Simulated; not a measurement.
Crystal: MoPt.

```
Pt Mo
1.0
     2.82147    0.00000    0.00000
    -1.41074    2.44347    0.00000
     0.00000    0.00000    4.52709
Pt Mo
1 1
Cartesian
  0.0000 1.6290 2.2635
  1.4107 0.8145 0.0000
```

The cell comes from a database or a generator and needn't be the stable form of this composition.

| Property | Result |
| --- | --- |
| Program | unnamed code |
| Task | relaxation of cell and atoms |
| Functional | BLYP |
| Potentials or basis | built-in PAW |
| Cutoff | 420 eV (not typed: the program's choice for these potentials) |
| k mesh | 11 × 11 × 6 |
| Occupations | fermi-dirac, width 0.05 eV |
| Spin | no spin polarisation |

At the start: volume 15.61 Å³/atom.

Q: How do energy, volume and symmetry change on relaxing?

A: It ends after 5 steps and the volume is 16.26 Å³/atom (+4.2 %); space group P-6m2 (No. 187, to 0.05 Å).

The path:
```csv
step,energy change (eV),largest force (eV/Å),volume (Å³)
1,0.0000,0.0000,31.21
2,-0.0398,0.0000,32.75
3,-0.0410,0.0000,32.54
4,-0.0410,0.0000,32.53
5,-0.0414,0.0000,32.53
```

Final structure:
```
Pt Mo
1.0
     2.85869    0.00000    0.00000
    -1.42934    2.47570    0.00000
     0.00000    0.00000    4.59577
Pt Mo
1 1
Direct
  0.33333 0.66667 0.50000
  0.66667 0.33333 0.00000
```

Caveat: the plane-wave basis is chosen anew once the cell has moved, so the energies of steps on either side of that aren't comparable; the PAW data sets come from PBE, with cores solved anew for the run's functional, which leaves a small shift of forces and pressure.

The BLYP cell relaxation behind this (2 atoms in its input) needed 22 s (wall time) on 2 threads of Arm Neoverse N1, with a peak memory of 0.35 GiB. Launch command: `dft run input.yaml --threads 2 --pin off --max-ram 5632MiB --backend cpu --events-out ev --progress --plain --runs-dir out`. The host was shared, so the time is rough. The program was a development build.
